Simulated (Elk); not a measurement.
MnS:

```
Mn S
1.0
     0.00000    2.60450    2.60450
     2.60450    0.00000    2.60450
     2.60450    2.60450    0.00000
Mn S
1 1
Direct
  0.00000 0.00000 0.00000
  0.50000 0.50000 0.50000
```

Base run:

| Quantity | Value |
| --- | --- |
| Program | Elk 11.2.3 (patched build) |
| Functional | PBE |
| Potentials or basis | APW+lo |
| rgkmax | 8 |
| k mesh | 9 × 9 × 9 |
| Occupations | fermi-dirac, width 0.05 eV |
| Spin | collinear spin, ferromagnetic start |
| Seed fields in the spheres | [4.0, 0.0] a.u. |

Its results: net moment 4.71 μB per cell; site moments Mn +4.30; S +0.14 μB.

Question: The run is repeated on the same cell with these changes: functional from PBE to LDA. What comes out?

Answer: Net moment 4.56 μB per cell; site moments Mn +4.17; S +0.13 μB.

Caveats: no other magnetic states were tried; a cell with one magnetic atom can't hold antiferromagnetic order, which such compounds often take.

Wall time of the runs with 2 atoms in the input: PBE band structure, 18 s; LDA band structure, 20 s. They ran on 4 threads of AMD EPYC 9R45 (Zen 5). Launch command: `OMP_NUM_THREADS=4 elk`. The times give a sense of scale, and aren't a controlled comparison. The hosts were shared with other jobs.
